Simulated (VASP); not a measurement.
# TiS (P-6m2) in VASP: a series of runs, part 2 of 2

VASP 6.6.1. Earlier steps stand in the parts before.

**4. Single point, RPBE+U (volume scaled by 1.06)**

File INCAR:

```
SYSTEM = TiS
  PREC = Accurate
  ENCUT = 520
  EDIFF = 1E-6
  ISMEAR = -1
  SIGMA = 0.1
  LREAL = .False.
  LASPH = .True.
  NELM = 150
  ALGO = Normal
  ISIF = 2
  LWAVE = .False.
  LCHARG = .False.
  LMAXMIX = 4
  LDAU = .True.
  LDAUTYPE = 2
  LDAUL = 2 -1
  LDAUU = 6.2 0
  LDAUJ = 0 0
  LDAUPRINT = 1
  GGA = RP
  NBANDS = 16
```

File KPOINTS:

```
regular mesh
0
Gamma
  9 9 8
  0 0 0
```

File POSCAR:

```
TiS
1.0
    3.3312492219      0.0000000000      0.0000000000
   -1.6656246110      2.8849464525      0.0000000000
    0.0000000000      0.0000000000      3.2801577779
Ti S
1 1
Direct
    0.6666666667      0.3333333333      0.0000000000
    0.0000000000      0.0000000000      0.5000000000
```

Potentials or basis: VASP PAW PBE potentials, release 64 (Ti_sv, S).

Run with:

```
$ cat potpaw_PBE.64/Ti_sv/POTCAR potpaw_PBE.64/S/POTCAR > POTCAR
$ mpirun -np 1 vasp_std > vasp.out
```

OUTCAR:

```text
SYSTEM = TiS
   PREC = Accurate
   ENCUT = 520
   EDIFF = 1E-6
   ISMEAR = -1
   LREAL = .False.
   LASPH = .True.
   NELM = 150
   ISIF = 2
   GGA = RP

 ion  position               nearest neighbor table
   1  0.667  0.333  0.000-   2 2.53   2 2.53   2 2.53   2 2.53   2 2.53   2 2.53
   2  0.000  0.000  0.500-   1 2.53   1 2.53   1 2.53   1 2.53   1 2.53   1 2.53

  LATTYP: Found a hexagonal cell.
 ALAT       =     3.3312492219
 C/A-ratio  =     0.9846629776

  Lattice vectors:

 A1 = (   3.3312492219,   0.0000000000,   0.0000000000)
 A2 = (  -1.6656246110,   2.8849464525,   0.0000000000)
 A3 = (   0.0000000000,   0.0000000000,   3.2801577779)

Analysis of symmetry for initial positions (statically):
=====================================================================
 Subroutine PRICEL returns:
 Original cell was already a primitive cell.

 Routine SETGRP: Setting up the symmetry group for a
 hexagonal supercell.

 Subroutine GETGRP returns: Found 12 space group operations
 (whereof 12 operations were pure point group operations)
 out of a pool of 24 trial point group operations.

The static configuration has the point symmetry D_3h.

Analysis of symmetry for dynamics (positions and initial velocities):
=====================================================================
 Subroutine PRICEL returns:
 Original cell was already a primitive cell.

 Routine SETGRP: Setting up the symmetry group for a
 hexagonal supercell.

 Subroutine GETGRP returns: Found 12 space group operations
 (whereof 12 operations were pure point group operations)
 out of a pool of 24 trial point group operations.

The dynamic configuration has the point symmetry D_3h.

 Subroutine INISYM returns: Found 12 space group operations
 (whereof 12 operations are pure point group operations),
 and found     1 'primitive' translations

----------------------------------------------------------------------------------------

                                     Primitive cell

  volume of cell :      31.5239

  direct lattice vectors                    reciprocal lattice vectors
     3.331249222  0.000000000  0.000000000     0.300187687  0.173313442  0.000000000
    -1.665624611  2.884946452  0.000000000     0.000000000  0.346626884  0.000000000
     0.000000000  0.000000000  3.280157778     0.000000000  0.000000000  0.304863384

  length of vectors
     3.331249222  3.331249222  3.280157778     0.346626884  0.346626884  0.304863384

  position of ions in fractional coordinates (direct lattice)
     0.666666667  0.333333333  0.000000000
     0.000000000  0.000000000  0.500000000

  ion indices of the primitive-cell ions
   primitive index   ion index
[... 81 lines left out ...]
   ISYM   =      2    0-nonsym 1-usesym 2-fastsym
   POTIM  = 0.5000    time-step for ionic-motion
   TEBEG  =    0.0;   TEEND  =   0.0 temperature during run
   PSTRESS=    0.0 pullay stress
   NELECT =      18.0000    total number of electrons
   NUPDOWN=      -1.0000    fix difference up-down
   EMIN   =  10.00;   EMAX   =-10.00  energy-range for DOS
   EFERMI =   0.00;   METHOD = LEGACY
   ISMEAR =    -1;   SIGMA  =   0.10  broadening in eV -4-tet -1-fermi 0-gaus
   EFERMI_NEDOS =   21; number of points for ismear=-14 and -15
   IALGO  =     38    algorithm
   IMIX   =      4    mixing-type and parameters
     AMIX     =   0.40;   BMIX     =  1.00
     AMIX_MAG =   1.60;   BMIX_MAG =  1.00
  volume/ion in A,a.u.               =      15.76       106.37
  Fermi-wavevector in a.u.,A,eV,Ry     =   1.358165  2.566559 25.097464  1.844612
  Thomas-Fermi vector in A             =   2.485021
   LORBIT       =      0    0 simple, 1 ext, 2 COOP (PROOUT), +10 PAW based schemes
 LDA+U is selected, type is set to LDAUTYPE =  2
   angular momentum for each species LDAUL =     2   -1
   U (eV)           for each species LDAUU =   6.2  0.0
   J (eV)           for each species LDAUJ =   0.0  0.0
   GGA     = RP    functional components
   LHFCALC =     F    Hartree Fock is set to
   AEXX    =    0.0000 exact exchange contribution
   IVDW    =     0    specifies the selected vdW correction
   LEPSILON=     F    determine dielectric tensor
   LRPA    =     F    only Hartree local field effects (RPA)
 non-spin polarized calculation
  energy-cutoff  :      520.00
  volume of cell :       31.52
 maximum number of plane-waves:       876
 NGX is ok and might be reduce to    28
   NGX = 13   NGY = 13   NGZ = 13

atom =   1  type =  1  l = 2

 onsite density matrix

spin component  1

  0.1953  0.0000  0.0000 -0.0000  0.0000
  0.0000  0.1138  0.0000 -0.0000 -0.0000
  0.0000  0.0000  0.2433 -0.0000 -0.0000
 -0.0000 -0.0000 -0.0000  0.1138 -0.0000
  0.0000 -0.0000 -0.0000 -0.0000  0.1953

spin component  2

  0.1953  0.0000  0.0000 -0.0000  0.0000
  0.0000  0.1138  0.0000 -0.0000 -0.0000
  0.0000  0.0000  0.2433 -0.0000 -0.0000
 -0.0000 -0.0000 -0.0000  0.1138 -0.0000
  0.0000 -0.0000 -0.0000 -0.0000  0.1953

 occupancies and eigenvectors

  o =  0.1138  v =  0.0000 -0.7248 -0.0000 -0.6889 -0.0000  0.0000  0.0000  0.0000  0.0000  0.0000      0.0000  0.0000  0.0000  0.0000  0.0000  0.0000  0.0000  0.0000  0.0000  0.0000
  o =  0.1138  v =  0.0000  0.0000  0.0000  0.0000  0.0000  0.0000 -0.7248 -0.0000 -0.6889 -0.0000      0.0000  0.0000  0.0000  0.0000  0.0000  0.0000  0.0000  0.0000  0.0000  0.0000
  o =  0.1138  v = -0.0000  0.6889  0.0000 -0.7248  0.0000  0.0000  0.0000  0.0000  0.0000  0.0000      0.0000  0.0000  0.0000  0.0000  0.0000  0.0000  0.0000  0.0000  0.0000  0.0000
  o =  0.1138  v =  0.0000  0.0000  0.0000  0.0000  0.0000 -0.0000  0.6889  0.0000 -0.7248  0.0000      0.0000  0.0000  0.0000  0.0000  0.0000  0.0000  0.0000  0.0000  0.0000  0.0000
  o =  0.1953  v =  0.0000  0.0000  0.0000  0.0000  0.0000 -0.1129 -0.0000  0.0000  0.0000  0.9936      0.0000  0.0000  0.0000  0.0000  0.0000  0.0000  0.0000  0.0000  0.0000  0.0000
  o =  0.1953  v = -0.1129 -0.0000  0.0000  0.0000  0.9936  0.0000  0.0000  0.0000  0.0000  0.0000      0.0000  0.0000  0.0000  0.0000  0.0000  0.0000  0.0000  0.0000  0.0000  0.0000
  o =  0.1953  v =  0.0000  0.0000  0.0000  0.0000  0.0000 -0.9936  0.0000  0.0000 -0.0000 -0.1129      0.0000  0.0000  0.0000  0.0000  0.0000  0.0000  0.0000  0.0000  0.0000  0.0000
  o =  0.1953  v = -0.9936  0.0000  0.0000 -0.0000 -0.1129  0.0000  0.0000  0.0000  0.0000  0.0000      0.0000  0.0000  0.0000  0.0000  0.0000  0.0000  0.0000  0.0000  0.0000  0.0000
  o =  0.2433  v =  0.0000  0.0000  0.0000  0.0000  0.0000 -0.0000  0.0000 -1.0000  0.0000  0.0000      0.0000  0.0000  0.0000  0.0000  0.0000  0.0000  0.0000  0.0000  0.0000  0.0000
  o =  0.2433  v = -0.0000  0.0000 -1.0000  0.0000  0.0000  0.0000  0.0000  0.0000  0.0000  0.0000      0.0000  0.0000  0.0000  0.0000  0.0000  0.0000  0.0000  0.0000  0.0000  0.0000

 number of electron      18.0000002 magnetization

 Free energy of the ion-electron system (eV)
  ---------------------------------------------------
  ext. energy  EPLUGINS =         0.00000000
  ---------------------------------------------------
  free energy    TOTEN  =        -9.46507209 eV

  energy without entropy =       -9.45461039  energy(sigma->0) =       -9.45984124

 E-fermi :  10.0120     XC(G=0): -11.3814

 val. band max:        9.9423978126   @ k =   0.0000   0.0000   0.5000
 cond. band min:      10.0152239151   @ k =   0.0000   0.0000   0.3750
 fundamental gap:      0.0728261025
 Fermi energy:        10.0120002425

 k-point     1 :       0.0000    0.0000    0.0000
  band No.  band energies     occupation
      1     -49.4675      2.00000
      2     -25.6195      2.00000
      3     -25.4931      2.00000
      4     -25.4931      2.00000
      5      -5.9545      2.00000
      6       6.6130      2.00000
[... 433 lines left out ...]
      3     -25.5982      2.00000
      4     -25.5817      2.00000
      5      -4.0890      2.00000
      6       3.3344      2.00000
[... 8 lines left out ...]
     15      17.6117      0.00000
     16      17.7256      0.00000

 [... further k-points ...]
[... 5 lines left out ...]
  --------------------------------------------------------------------------------------
  -------------------------------------------------------------------------------------
  Total        0.8943729      0.8943729      1.0235063     -0.0000000     -0.0000000     -0.0000000
  in kB       45.4558317     45.4558317     52.0189397     -0.0000000     -0.0000000     -0.0000000
  external PRESSURE =      47.6435344 kB  Pullay stress =       0.0000000 kB

 VOLUME and BASIS-vectors are now :
 -----------------------------------------------------------------------------
  energy-cutoff  :      520.00
  volume of cell :       31.52
      direct lattice vectors                 reciprocal lattice vectors
     3.331249222  0.000000000  0.000000000     0.300187687  0.173313442  0.000000000
    -1.665624611  2.884946452  0.000000000     0.000000000  0.346626884  0.000000000
     0.000000000  0.000000000  3.280157778     0.000000000  0.000000000  0.304863384

 POSITION                                       TOTAL-FORCE (eV/Angst)
 -----------------------------------------------------------------------------------
      1.66562      0.96165      0.00000         0.000000     -0.000000      0.000000
      0.00000      0.00000      1.64008        -0.000000      0.000000      0.000000
 -----------------------------------------------------------------------------------
    total drift:                               -0.000000      0.000000      0.000000

  FREE ENERGIE OF THE ION-ELECTRON SYSTEM (eV)
  ---------------------------------------------------
  free  energy   TOTEN  =        -9.4650720910 eV

  energy  without entropy=       -9.4546103868  energy(sigma->0) =       -9.45984124
```

OSZICAR:

```text
N       E                     dE             d eps       ncg     rms          rms(c)
DAV:   1     0.160514241643E+03    0.16051E+03   -0.94564E+03  1920   0.127E+03
DAV:   2     0.203164352479E+01   -0.15848E+03   -0.15286E+03  2048   0.348E+02
DAV:   3    -0.118909093895E+02   -0.13923E+02   -0.13805E+02  3664   0.904E+01
DAV:   4    -0.123396038837E+02   -0.44869E+00   -0.44854E+00  2056   0.142E+01
DAV:   5    -0.123509038288E+02   -0.11300E-01   -0.11300E-01  2952   0.215E+00    0.125E+01
DAV:   6    -0.942628845896E+01    0.29246E+01   -0.11349E+01  2632   0.361E+01    0.535E+00
DAV:   7    -0.945263242745E+01   -0.26344E-01   -0.38599E-01  2040   0.555E+00    0.380E+00
DAV:   8    -0.946971576859E+01   -0.17083E-01   -0.17899E-01  2680   0.282E+00    0.224E+00
DAV:   9    -0.946378362554E+01    0.59321E-02   -0.11218E-02  2104   0.730E-01    0.905E-01
DAV:  10    -0.946465302456E+01   -0.86940E-03   -0.43165E-03  2456   0.458E-01    0.227E-01
DAV:  11    -0.946489900068E+01   -0.24598E-03   -0.80123E-04  2360   0.164E-01    0.182E-01
DAV:  12    -0.946501590236E+01   -0.11690E-03   -0.41741E-04  2216   0.891E-02    0.387E-02
DAV:  13    -0.946506861424E+01   -0.52712E-04   -0.31369E-04  2136   0.849E-02    0.260E-02
DAV:  14    -0.946507087927E+01   -0.22650E-05   -0.22832E-05  2320   0.312E-02    0.573E-03
DAV:  15    -0.946507213478E+01   -0.12555E-05   -0.28383E-06  1824   0.143E-02    0.409E-03
DAV:  16    -0.946507209104E+01    0.43749E-07   -0.46825E-07  1256   0.818E-03
   1 F= -.94650721E+01 E0= -.94598412E+01  d E =-.104617E-01
```

Wall time 39 s (1 thread of Intel Xeon Platinum 8488C (Sapphire Rapids), shared host); peak memory 0.16 GiB.

What came out:

```yaml
Free_energy: -9.4651 eV
Pressure: 4.8 GPa
Band_gap_on_the_k_mesh: none (metal or under the smearing width)
```

Levels at points of the mesh, in eV from the Fermi level:
```
           k point  band 5  band 6  band 7  band 8  band 9  band 10  band 11  band 12  band 13  band 14
(0.00, 0.00, 0.00)  -15.97   -3.40   -3.40   -3.32   -2.29     1.72     1.72     2.20     2.20     2.69
(0.00, 0.00, 0.50)  -14.68   -8.30   -2.76   -2.76   -0.07    -0.07     1.27     1.86     1.86     5.53
```

Eigenvalues of the final occupation matrices:
```tsv
site	spin	trace	eigenvalues
site 1 d	1	0.86	0.11 0.11 0.20 0.20 0.24
site 1 d	2	0.86	0.11 0.11 0.20 0.20 0.24
```

Caveat: the PAW data sets were made with another functional, which shifts forces and pressure a little; U without spin polarisation on a metal has little footing.

**5. Summary**

```tsv
cell	gap on the mesh (eV)	pressure (GPa)
volume scaled by 1.04	none	7.5
volume scaled by 1.02	none	10.7
volume scaled by 1.06	none	4.8
```

Alike in all rows: task single point; level RPBE+U; potentials or basis VASP PAW PBE potentials, release 64 (Ti_sv, S); no spin polarisation; Ti d U = 6.2 eV; k mesh 9 × 9 × 8; cutoff (eV) 520; smearing fermi-dirac 0.1 eV.

Caveats: the PAW data sets were made with another functional, which shifts forces and pressure a little; U without spin polarisation on a metal has little footing.

Total energies depend on the potentials used, so only differences within one code and one set of settings carry meaning.
